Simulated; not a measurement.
Write the native input for the program that does the following.

```
Task                : band structure
Functional          : PBEsol
Potentials or basis : all-electron LAPW, scalar-relativistic
Cutoff              : 216 eV (chosen from the basis error)
Basis error allowed : 0.001 eV/atom
k mesh              : 8 × 8 × 8
Occupations         : fermi-dirac, width 0.05 eV
Spin                : no spin polarisation
```

The system is LuBi.

```
Bi Lu
1.0
     0.00000    3.10197    3.10197
     3.10197    0.00000    3.10197
     3.10197    3.10197    0.00000
Bi Lu
1 1
Direct
  0.00000 0.00000 0.00000
  0.50000 0.50000 0.50000
```

The cell comes from a database or a generator and needn't be the stable form of this composition.

One way to write it, as run:

input.yaml

```yaml
crystal:
  lattice:
    - [0.0, 3.1019669897, 3.1019669897]
    - [3.1019669897, 0.0, 3.1019669897]
    - [3.1019669897, 3.1019669897, 0.0]
  atoms:
    - { symbol: Bi, position: [0.0, 0.0, 0.0] }
    - { symbol: Lu, position: [0.5, 0.5, 0.5] }
kpoints:
  mp_grid: { grid: [8, 8, 8] }
  band_path:
    path:
      - [0.0, 0.0, 0.0]
      - [0.5, 0.0, 0.5]
      - [0.5, 0.25, 0.75]
      - [0.375, 0.375, 0.75]
      - [0.0, 0.0, 0.0]
      - [0.5, 0.5, 0.5]
      - [0.625, 0.25, 0.625]
      - [0.5, 0.25, 0.75]
    npoints: 10
scf:
  occupations: { method: fermi_dirac, width: 0.05 }
hamiltonian:
  xc: pbesol
  pseudopotentials: { kind: all_electron, lapw: { basis_error: 0.001 } }
output:
  forces: true
  stress: true
  eigenvalues: true
```

Potentials or basis: all-electron LAPW, scalar-relativistic.

Run with:

```sh
$ dft run input.yaml --threads 1 --pin off --max-ram 3072MiB --backend cpu --events-out ev --progress --plain --runs-dir out
```

It gave:

- Pressure: -1.9 GPa
- Band gap along the path: none (metal or under the smearing width)

Caveat: spin-orbit coupling is left out, which moves the levels of the heavy elements.

Run time: 12 s on 1 thread of Intel(R) Xeon(R) 6975P-C (Granite Rapids), on a shared host, peak memory 0.39 GiB.
